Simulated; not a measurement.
# ZrS2: band gap under strain

Aim: follow the gap of ZrS2 in the database structure through these states: +1.7 % shear in the xy plane; -3.7 % equal strain in all directions. The table at the end shows which levels were run.

The runs shown are made with an electronic-structure code. PAW datasets, plane waves. Calculated at 0 K for a non-magnetic cell.

## Step 1: Starting point

The unstrained cell was relaxed with r2SCAN+rVV10; in each strained cell the atoms were relaxed again with r2SCAN+rVV10. Names of k-points are those of the unstrained zone, where strain can split equivalent points. First state: +1.7 % shear in the xy plane.

It is triclinic, P-1 (No. 2); conventional cell a = 3.648 Å, b = 3.674 Å, c = 5.857 Å, α = 90.0°, β = 90.0°, γ = 119.3°, 22.83 Å³ an atom. Around Zr lie 6 S at 2.56–2.57 Å; around S lie 3 Zr at 2.56–2.57 Å.

Coordinates:

Space group P-1 (No. 2). a = 3.648 Å, b = 3.674 Å, c = 5.857 Å, α = 90.00°, β = 90.00°, γ = 119.29°
| atom | site | symmetry | x | y | z |
| --- | --- | --- | --- | --- | --- |
| Zr | 1a | -1 | 0.0000 | 0.0000 | 0.0000 |
| S | 2i | 1 | 0.6666 | 0.3353 | 0.2463 |

## Step 2: +1.7 % shear in the xy plane: PBE

input.yaml

```yaml
crystal:
  lattice:
    - [3.6743619272, 0.0303134859, 0.0]
    - [-1.8109287147, 3.1669340287, 0.0]
    - [0.0, 0.0, 5.8571358081]
  atoms:
    - { symbol: Zr, position: [0.0, 0.0, 0.0] }
    - { symbol: S, position: [0.6646914881, 0.3333862764, 0.7537313227] }
    - { symbol: S, position: [0.3353085119, 0.6666137236, 0.2462686773] }
kpoints:
  mp_grid: { grid: [12, 12, 4] }
  band_path:
    path:
      - [0.0, 0.0, 0.0]
      - [0.5, 0.0, 0.0]
      - [0.3333333333, 0.3333333333, 0.0]
      - [0.0, 0.0, 0.5]
      - [0.5, 0.0, 0.5]
      - [0.3333333333, 0.3333333333, 0.5]
      - [-0.067708, 0.088542, 0.0]
    npoints: 1
hamiltonian:
  xc: pbe
scf:
  occupations: { method: fermi_dirac, width: 0.02 }
  n_extra_bands: 4
output:
  forces: true
  stress: true
  eigenvalues: true
```

Command:

```bash
> dft run input.yaml --threads 4 --pin off --max-ram 5529MiB --backend cpu --events-out ev --progress --plain --runs-dir out
```

The log of the run:

```text
Warning: RAYON_NUM_THREADS=4 ignored (pool sized by the plan → 4); use --threads N
scf.n_extra_bands = 4 over 12 filled bands (N_el = 24.0): the run solves 16 bands
Engine: dft, aarch64-unknown-linux-gnu
Pseudopotentials: kind: paw
Pseudopotential: Zr, paw, valence charge 12, recommended cutoff 420 eV (normal), Zr.paw
Pseudopotential: S, paw, valence charge 6, recommended cutoff 420 eV (normal), S.paw
Functional definition: PBE
  parameter kappa = 0.804
  parameter beta = 0.06672455060314922
  exchange = pbe_x(kappa = kappa, mu = beta*pi^2/3)
  correlation = pbe_c(beta = beta)
Crystal: 3 atoms, lattice volume = 68.478 Å³
Basis set: ecut = 420 eV, 1355 PW (Γ), exchange–correlation on 50×50×80 points (8 copies of the dense FFT grid, shifted against one another)
Bands: 16, of which v1, the nominal top of the filled ones, is band 12 counted from 1 (11 counted from 0)
Symmetry: 2 space group operations
Space group: P-1 (ITA 2), of the structure as read, at distance tolerance 4.1e-5 Å
k-points: 292 of 576
Non-local potential: Zr, projectors of the file, l = 0: 3, l = 1: 2, l = 2: 2, l = 3: 2
Non-local potential: S, projectors of the file, l = 0: 2, l = 1: 2, l = 2: 2
PAW form: soft (Blöchl's): semilocal exchange-correlation on the pseudo side does not see the compensation charge
PAW one-centre angular grid: Zr, 590 points (default); XC on 64 Gauss nodes
PAW one-centre angular grid: S, 110 points (default); XC on 64 Gauss nodes
Initial density: superposition of atomic densities (neutral atoms: chi_scale 0, normalization atom), corrected by the library's trained network
Initial wavefunctions: pseudopotential atomic-orbital guess
Functional: x = pbe(κ = 0.804, μ = 0.2195149727645171), c = pbe(β = 0.06672455060314922)
SCF iter   1: F=—  HF=-5992.615859 eV  |F-HF|=—  |Δ(HF+E_count)|=         —  Δρ=1.40e-3  dr2=1.91e-3  ethr=1.77e-3  ⟨swp⟩=6.1  Hψ=26269  notcnv=0
preconditioner: auto → Resta (q_TF=auto, 2.291 Å⁻¹)  ε∞=6.3  [insulator: Δε(μ)=0.843 eV  Ē_g=7.774 eV  σ=0.020 eV  W_gap=1.00  n_scr=22 (ndim 8)  ℏωp=17.9 eV  f_vac=0.015  D(μ)=0.00/eV (n_scr^D=0)  ε∞_Penn≈6.3]
SCF iter   2: F=—  HF=-5992.615041 eV  |F-HF|=—  |Δ(HF+E_count)|=   8.18e-4  Δρ=7.20e-4  dr2=3.63e-4  ethr=7.94e-6  ⟨swp⟩=2.2  Hψ=9669  notcnv=0
SCF iter   3: F=—  HF=-5992.615223 eV  |F-HF|=—  |Δ(HF+E_count)|=   1.82e-4  Δρ=1.75e-4  dr2=1.88e-5  ethr=1.51e-6  ⟨swp⟩=2.0  Hψ=6450  notcnv=0
SCF iter   4: F=—  HF=-5992.615290 eV  |F-HF|=—  |Δ(HF+E_count)|=   6.74e-5  Δρ=5.34e-5  dr2=2.64e-6  ethr=7.85e-8  ⟨swp⟩=2.1  Hψ=6686  notcnv=0
SCF iter   5: F=—  HF=-5992.615292 eV  |F-HF|=—  |Δ(HF+E_count)|=   2.11e-6  Δρ=1.22e-5  dr2=1.93e-7  ethr=1.10e-8  ⟨swp⟩=2.0  Hψ=6634  notcnv=0
SCF iter   6: F=-5992.615293 eV  HF=-5992.615293 eV  |F-HF|=8.81e-9  |Δ(HF+E_count)|=   1.61e-7  Δρ=4.68e-6  dr2=3.27e-8  ethr=4.17e-10  ⟨swp⟩=4.7  Hψ=17121  notcnv=0
SCF 1 converged in 6 iterations: F = -5992.615293 eV  dr2 = 3.27e-8
NSCF: frozen V_eff on 7 k-points
SCF converged after 6 iterations
Free energy (F): -5992.615293 eV
Harris-Foulkes:  -5992.615293 eV  (|F-HF|=8.81e-9)
Internal energy: -5992.615293 eV  (E = F + TS)
E sigma→0 (E₀):  -5992.615293 eV
Fermi energy:    7.512571 eV
--- Per-component energies (eV) ---
  E_band       = -166.614516
  E_kinetic    = 546.633249
  E_local      = -1300.159030  (includes V_loc(G=0)·N_el)
  E_nonlocal   = 134.602159
  E_hartree    = 454.236437
  E_xc         = -356.873847
  E_vxc        = -366.973480  (∫ρ·V_xc dr)
  E_paw        = -4153.825550  (= ΣΔE_a)
  E_vpaw       = -89.194329  (= ΣTr[D̂ρ^β])
  E_aug_tail   = 0.000027  (compensation charges beyond the density's cutoff)
  E_ewald      = -1317.228738
  E_smearing   = -0.000000  (= −TS)
  E_closure    = -0.000000  (closes the sum)
  Σ components = -5992.615293   (vs F -5992.615293, Δ=0.00e0)
--- Forces (eV/Å), atoms counted from 1 ---
  atom   1  Zr     0.00000000     0.00000000     0.00000000
  atom   2  S     -0.00298770     0.00013155    -0.03670393
  atom   3  S      0.00298770    -0.00013155     0.03670393
  max |Σ_I F_I| component: 0.00e0 eV/Å
--- Stress (GPa, compression-positive) ---
        0.958284      -0.858968       0.051814
       -0.858968       0.981363      -0.002010
        0.051814      -0.002010       2.006171
  P = ⅓ Tr σ = 1.3153 GPa (13.153 kbar)
--- Band table (eV; the first three rows and the last of 292) ---
  k-point 0: bands = ["-41.9863", "-20.0509", "-19.9027", "-19.8964", "-5.7019", "-4.1994", "2.5989", "4.1354", "4.2292", "6.8472", "6.9361", "7.0621", "8.5041", "8.6205", "9.3743", "11.8831"]
  k-point 1: bands = ["-41.9863", "-20.0512", "-19.9027", "-19.8964", "-5.5878", "-4.3836", "3.0330", "4.1556", "4.2503", "6.2073", "6.7763", "6.8615", "8.4850", "8.6030", "9.6053", "12.0749"]
  k-point 2: bands = ["-41.9863", "-20.0515", "-19.9027", "-19.8964", "-5.4308", "-4.6073", "3.7170", "4.1765", "4.2723", "5.2331", "6.7066", "6.7882", "8.4650", "8.5847", "9.7150", "12.2826"]
  k-point 291: bands = ["-41.9668", "-20.1615", "-19.9914", "-19.9619", "-4.7678", "-4.1316", "2.5203", "3.7876", "4.2967", "4.7400", "5.9677", "6.2732", "7.9735", "10.2554", "10.5651", "12.2045"]
```

Wall time 4.7 s (4 threads of Arm Neoverse V1, shared host); peak memory 0.55 GiB.

The PBE gap is 0.85 eV and indirect ((-0.07, 0.09, 0.00) to L), with 1.44 eV as the least direct one.

Levels at the named points, in eV from the top of band v (v: the last filled band by count, c: the next):

```csv
point,v−1,v,c,c+1
Γ,-0.14,-0.01,1.43,1.55
M,-1.95,-1.26,1.05,3.15
K,-2.09,-1.49,2.11,3.07
A,-0.37,-0.29,1.39,1.51
L,-0.98,-0.84,0.85,3.14
H,-1.88,-1.83,2.23,2.78
```

## Step 3: +1.7 % shear in the xy plane: r2SCAN

Edit input.yaml of step 2 so:

```diff
@@ -22,5 +22,5 @@
 hamiltonian:
-  xc: pbe
+  xc: r2scan
 scf:
-  occupations: { method: fermi_dirac, width: 0.02 }
+  occupations: { method: fixed }
   n_extra_bands: 4
```

Command:

```bash
> dft run input.yaml --threads 4 --pin off --max-ram 5529MiB --backend cpu --events-out ev --progress --plain --runs-dir out
```

The log of the run, shortened:

```text
Warning: RAYON_NUM_THREADS=4 ignored (pool sized by the plan → 4); use --threads N
scf.n_extra_bands = 4 over 12 filled bands (N_el = 24.0): the run solves 16 bands
[...]
Pseudopotentials: kind: paw
Pseudopotential: Zr, paw, valence charge 12, recommended cutoff 500 eV (meta_gga), Zr.paw
Pseudopotential: S, paw, valence charge 6, recommended cutoff 500 eV (meta_gga), S.paw
Functional definition: r2SCAN
[...]
Crystal: 3 atoms, lattice volume = 68.478 Å³
Basis set: ecut = 500 eV, 1765 PW (Γ), exchange–correlation on 108×108×180 points (64 copies of the dense FFT grid, shifted against one another)
Bands: 16, of which v1, the nominal top of the filled ones, is band 12 counted from 1 (11 counted from 0)
Symmetry: 2 space group operations
Space group: P-1 (ITA 2), of the structure as read, at distance tolerance 4.1e-5 Å
k-points: 292 of 576
[...]
SCF iter   6: F=-6012.032550 eV  HF=-6012.032550 eV  |F-HF|=7.51e-9  |Δ(HF+E_count)|=   5.15e-7  Δρ=5.46e-6  dr2=3.03e-8  dr2_τ=2.02e-9  ethr=4.17e-10  ⟨swp⟩=7.3  Hψ=24216  notcnv=0
[...]
NSCF: frozen V_eff on 7 k-points
SCF converged after 6 iterations
Free energy (F): -6012.032550 eV
[...]
E sigma→0 (E₀):  -6012.032550 eV
Fermi energy:    6.873482 eV
[...]
--- Forces (eV/Å), atoms counted from 1 ---
  atom   1  Zr     0.00000000     0.00000000     0.00000000
  atom   2  S      0.00072373     0.00007898     0.03955006
  atom   3  S     -0.00072373    -0.00007898    -0.03955006
[...]
--- Stress (GPa, compression-positive) ---
        0.871158      -0.940370       0.042477
       -0.940370       0.896800      -0.002018
        0.042477      -0.002018       0.913125
  P = ⅓ Tr σ = 0.8937 GPa (8.937 kbar)
--- Band table (eV; the first three rows and the last of 292) ---
  k-point 0: bands = ["-43.8674", "-21.2197", "-21.0685", "-21.0632", "-6.4599", "-4.8986", "2.3024", "3.8075", "3.9041", "6.6179", "6.7117", "6.8592", "8.6086", "8.7274", "9.5363", "12.0140"]
[...]
```

It took 12 s on 4 threads of Arm Neoverse V1, shared host; peak memory 0.74 GiB.

The r2SCAN gap is 1.15 eV and indirect ((-0.07, 0.09, 0.00) to L), with 1.75 eV as the least direct one.

Stress along x, y, z: 0.87, 0.90, 0.91 GPa (compression positive); off the diagonal xy, xz, yz: -0.94, 0.04, 0.00 GPa.

## Step 4: +1.7 % shear in the xy plane: HSE06

Edit input.yaml of step 3 so:

```diff
@@ -10,3 +10,3 @@
 kpoints:
-  mp_grid: { grid: [12, 12, 4] }
+  mp_grid: { grid: [6, 6, 4] }
   band_path:
@@ -22,3 +22,3 @@
 hamiltonian:
-  xc: r2scan
+  xc: hse06
 scf:
@@ -30 +30,5 @@
   eigenvalues: true
+  write_density: true
+  write_potential: true
+  elf: true
+  volumetric_format: npy
```

Command:

```bash
> dft run input.yaml --threads 4 --pin off --max-ram 5529MiB --backend cpu --events-out ev --progress --plain --runs-dir out
```

The log of the run, shortened:

```text
Warning: output.stress: scf.convergence.dr2_threshold = 1e-7 eV (the SCF's general default) is looser than the 3e-10 eV advised for a printed stress (1e-10 eV for each atom of the cell: 3). What an SCF threshold leaves in a stress goes as its square root, and in the free energy as the [...]
Warning: output.stress: scf.exx.energy_threshold = 1e-6 eV is looser than the 3e-8 eV advised for a stress under a hybrid functional (1e-8 eV for each atom of the cell: 3). Every SCF of the exchange loop can meet its threshold on dr2 while the loop round them stops early: no threshold on [...]
Warning: RAYON_NUM_THREADS=4 ignored (pool sized by the plan → 4); use --threads N
scf.n_extra_bands = 4 over 12 filled bands (N_el = 24.0): the run solves 16 bands
[...]
Pseudopotentials: kind: paw
Pseudopotential: Zr, paw, valence charge 12, recommended cutoff 420 eV (normal), Zr.paw
Pseudopotential: S, paw, valence charge 6, recommended cutoff 420 eV (normal), S.paw
Functional definition: HSE06
[...]
davidson cushion auto → on  (no smearing: the cushion is to keep the highest requested band from converging to the state above it; pin scf.eigensolver.cushion to override)
[...]
hybrid outer 2: dexx = +2.387e-7 eV, tail = 3.97e-9 eV, Δε = 7.41e-4 eV (about 1.46e-5 eV left of the loop's levels), ΔF = 3.76e-3 eV/Å (tail 3.55e-4)
NSCF: frozen V_eff on 7 k-points
hybrid SCF converged: 2 outer / 11 inner (+4 warm-up), last move |dexx| = 2.39e-7 eV, tail = 3.97e-9 eV
Stability not checked: this state was not tested for a lower state beside it, because the functional holds exact exchange (a hybrid, or Hartree-Fock), whose exchange loop this test does not read (fock_operator; see scf.lower_state_search)
Free energy (F): -5996.274975 eV
Frozen-core exchange: fock
[...]
E sigma→0 (E₀):  -5996.274975 eV
Fermi energy:    6.561643 eV
[...]
--- Forces (eV/Å), atoms counted from 1 ---
  atom   1  Zr     0.00000000     0.00000000     0.00000000
  atom   2  S      0.00405318     0.00013193     0.19128911
  atom   3  S     -0.00405318    -0.00013193    -0.19128911
[...]
--- Stress (GPa, compression-positive) ---
       -0.125618      -0.933442       0.013920
       -0.933442      -0.097341      -0.002156
        0.013920      -0.002156       0.511712
  P = ⅓ Tr σ = 0.0963 GPa (0.963 kbar)
--- Band table (eV; the first three rows and the last of 76) ---
  k-point 0: bands = ["-45.9140", "-22.5905", "-22.4138", "-22.4090", "-7.5841", "-5.9014", "1.6071", "3.3041", "3.4040", "6.3220", "6.4175", "6.5616", "8.8742", "9.0064", "9.8533", "12.3781"]
[...]
```

Run time: 73 s. Hardware: 4 threads of Arm Neoverse V1, shared host; peak memory 2.5 GiB.

Gap with HSE06: 1.63 eV, valence top at (-0.07, 0.09, 0.00), conduction bottom at L. Least direct gap: 2.31 eV.

(Continued in part 2 of 2.)
